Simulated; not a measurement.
The system is FeClO.

```xyz
6
Lattice="3.3000 0.0000 0.0000 0.0000 3.7500 0.0000 0.0000 0.0000 7.6500" Properties=species:S:1:pos:R:3 pbc="T T T"
Fe    1.6500    0.0000    6.9080
Fe    0.0000    1.8750    0.7421
Cl    0.0000    0.0000    5.3167
Cl    1.6500    1.8750    2.3333
O     0.0000    0.0000    0.6350
O     1.6500    1.8750    7.0151
```

A run of the program on this cell left the log below. Logs are shortened: lines on timing, memory, paths and dates and some standing lists are left out, and cuts for length are marked.

```text
Warning: RAYON_NUM_THREADS=2 ignored (pool sized by the plan → 2); use --threads N
Engine: dft, x86_64-unknown-linux-gnu
Pseudopotentials: kind: paw
Pseudopotential: Fe, paw, valence charge 16, recommended cutoff 420 eV (normal), Fe.paw
Pseudopotential: Cl, paw, valence charge 7, recommended cutoff 420 eV (normal), Cl.paw
Pseudopotential: O, paw, valence charge 6, recommended cutoff 420 eV (normal), O.paw
Functional definition: PBEsol
  exchange = pbesol_x
  correlation = pbesol_c
Crystal: 6 atoms, lattice volume = 94.669 Å³
Basis set: ecut = 420 eV, 1847 PW (Γ), exchange–correlation on 48×54×108 points (8 copies of the dense FFT grid, shifted against one another)
Bands: 39, of which v1, the nominal top of the filled ones, is band 29 counted from 1 (28 counted from 0)
Symmetry: 8 space group operations
Space group: Pmmn (ITA 59), of the structure as read, at distance tolerance 4.6e-5 Å
Magnetic group: BNS 59.405 (UNI 503), of the structure as read, at distance tolerance 4.6e-5 Å
k-points: 60 of 224
Non-local potential: Fe, projectors of the file, l = 0: 3, l = 1: 2, l = 2: 3, l = 3: 1
Non-local potential: Cl, projectors of the file, l = 0: 2, l = 1: 2, l = 2: 2
Non-local potential: O, projectors of the file, l = 0: 2, l = 1: 2, l = 2: 1
PAW form: soft (Blöchl's): semilocal exchange-correlation on the pseudo side does not see the compensation charge
PAW frozen core: Fe, regenerated for the run's functional, and the local potential with it (the file was generated under x = pbe(κ = 0.804, μ = 0.2195149727645171), c = pbe(β = 0.06672455060314922))
PAW frozen core: Cl, regenerated for the run's functional, and the local potential with it (the file was generated under x = pbe(κ = 0.804, μ = 0.2195149727645171), c = pbe(β = 0.06672455060314922))
PAW frozen core: O, regenerated for the run's functional, and the local potential with it (the file was generated under x = pbe(κ = 0.804, μ = 0.2195149727645171), c = pbe(β = 0.06672455060314922))
[... 283 lines left out ...]
  atom   3  Cl     0.00000000     0.00000000     0.00145692
  atom   4  Cl     0.00000000    -0.00000000    -0.00145692
  atom   5  O      0.00000000     0.00000000    -0.00056178
  atom   6  O      0.00000000    -0.00000000     0.00056178
  max |Σ_I F_I| component: 6.51e-19 eV/Å
--- Stress (GPa, compression-positive) ---
       -0.016017       0.000000      -0.000000
        0.000000      -0.006655       0.000000
       -0.000000       0.000000       0.012692
  P = ⅓ Tr σ = -0.0033 GPa (-0.033 kbar)
--- Band table (eV; the first three rows and the last of 120) ---
  k-point 0 ↑: bands = ["-83.4677", "-83.4619", "-49.7565", "-49.7293", "-49.5949", "-49.5767", "-49.5175", "-49.4969", "-13.6287", "-12.3460", "-8.9334", "-8.9120", "-0.5689", "0.0750", "0.1809", "0.3546", "1.3144", "2.3241", "2.4262", "2.4915", "2.6526", "2.7899", "2.9624", "3.0945", "3.1015", "3.1153", "3.7363", "4.2470", "4.9253", "4.9287", "5.0816", "5.2743", "5.9909", "6.2225", "10.9975", "13.3967", "14.1327", "14.2919", "15.1674"]
  k-point 1 ↑: bands = ["-83.4677", "-83.4619", "-49.7565", "-49.7293", "-49.5949", "-49.5767", "-49.5175", "-49.4969", "-13.6284", "-12.3461", "-9.0029", "-8.8406", "-0.5687", "-0.0137", "0.2365", "0.3551", "1.3110", "2.4224", "2.4704", "2.4915", "2.6348", "2.8169", "2.9773", "2.9965", "3.1015", "3.1541", "3.7322", "4.2302", "4.8174", "4.9015", "5.0322", "5.3582", "5.9522", "6.2684", "11.3097", "13.2197", "13.9065", "14.3517", "14.9728"]
  k-point 2 ↑: bands = ["-83.4677", "-83.4619", "-49.7565", "-49.7293", "-49.5949", "-49.5767", "-49.5175", "-49.4969", "-13.6282", "-12.3462", "-9.0352", "-8.8065", "-0.5687", "-0.0727", "0.2636", "0.3555", "1.3077", "2.4186", "2.4915", "2.6216", "2.7386", "2.8035", "2.8395", "2.9926", "3.1015", "3.1686", "3.7265", "4.2132", "4.7653", "4.7703", "5.0747", "5.3973", "5.9229", "6.3049", "11.8271", "12.6571", "13.9836", "14.5165", "14.5808"]
  k-point 59 ↓: bands = ["-79.6297", "-79.6297", "-46.1267", "-46.1267", "-45.7706", "-45.7706", "-45.7225", "-45.7225", "-12.0152", "-12.0152", "-8.0392", "-8.0392", "-0.8595", "-0.8595", "1.1834", "1.1834", "1.6178", "1.6178", "2.0174", "2.0174", "2.9561", "2.9561", "4.0765", "4.0765", "6.7203", "6.7203", "6.8380", "6.8380", "7.1143", "7.1143", "8.3602", "8.3602", "9.0595", "9.0595", "13.9902", "13.9902", "14.6321", "14.6321", "15.6400"]
--- Relaxed structure (12 steps of the walk, 10 accepted, 3 SCFs on fresh bases) ---
  F+E_penalty+E_count = -12141.47606468 eV   max|allowed force component| = 1.457e-3 eV/Å   (the final SCF, on the basis selected at the relaxed cell)
  cell:  # Å, volume = 97.0449 Å³
    - [3.2171808702335847, 0.0, 0.0]
    - [0.0, 3.748094334648946, 0.0]
    - [0.0, 0.0, 8.047976888748435]
  atoms:
    - { symbol: Fe, position: [0.5, -4.450911408536605e-90, 0.8983074612795531] }
    - { symbol: Fe, position: [-2.05646388073563e-87, 0.49999999999999994, 0.10169253872044706] }
    - { symbol: Cl, position: [1.4852239138646215e-87, -3.927274772238181e-90, 0.6894959997342904] }
    - { symbol: Cl, position: [0.5, 0.49999999999999994, 0.31050400026570957] }
    - { symbol: O, position: [5.712399668710082e-88, 4.450911408536605e-90, 0.06818907216596845] }
    - { symbol: O, position: [0.5, 0.49999999999999994, 0.9318109278340315] }
```

**Question.** What input gives this log?

**Answer.** Relaxation of cell and atoms with PBEsol, collinear spin, ferromagnetic start. The files as run (others can give the same):

input.yaml
```yaml
crystal:
  lattice:
    - [3.3, 0.0, 0.0]
    - [0.0, 3.75, 0.0]
    - [0.0, 0.0, 7.65]
  atoms:
    - { symbol: Fe, position: [0.5, 0.0, 0.903], spin: 3.0 }
    - { symbol: Fe, position: [0.0, 0.5, 0.097], spin: 3.0 }
    - { symbol: Cl, position: [0.0, 0.0, 0.695] }
    - { symbol: Cl, position: [0.5, 0.5, 0.305] }
    - { symbol: O, position: [0.0, 0.0, 0.083] }
    - { symbol: O, position: [0.5, 0.5, 0.917] }
hamiltonian:
  xc: pbesol
  pseudopotentials: { kind: paw }
magnetization:
  spin_polarized: true
kpoints:
  mp_grid: { grid: [8, 7, 4] }
scf:
  occupations: { method: fermi_dirac, width: 0.05 }
output:
  forces: true
  stress: true
  eigenvalues: true
relax:
  f_tol: 0.01
  max_steps: 40
  cell: { stress_tol: 0.05 }
```

Potentials or basis: built-in PAW.
Run with:
```console
$ dft run input.yaml --threads 2 --pin off --max-ram 5632MiB --backend cpu --events-out ev --progress --plain --runs-dir out
```

Caveat: the magnetic or orbital state may not be the lowest; the plane-wave basis is chosen anew once the cell has moved, so the energies of steps on either side of that aren't comparable; this functional lacks dispersion, which binds the layers, so the pressure and a relaxed spacing across them are unreliable; semilocal functionals often make such compounds metallic where correlation or magnetic order opens a gap, which also shifts bond lengths; only a ferromagnetic start was run, and an antiferromagnetic order may lie lower in energy; the PAW data sets come from PBE, with cores solved anew for the run's functional, which leaves a small shift of forces and pressure.

The PBEsol cell relaxation behind this (6 atoms in its input) took 3.4 min (wall time) on 2 threads of AMD EPYC 7R43 (Zen 3), with a peak memory of 0.67 GiB. The host was shared, and the program was a development build.
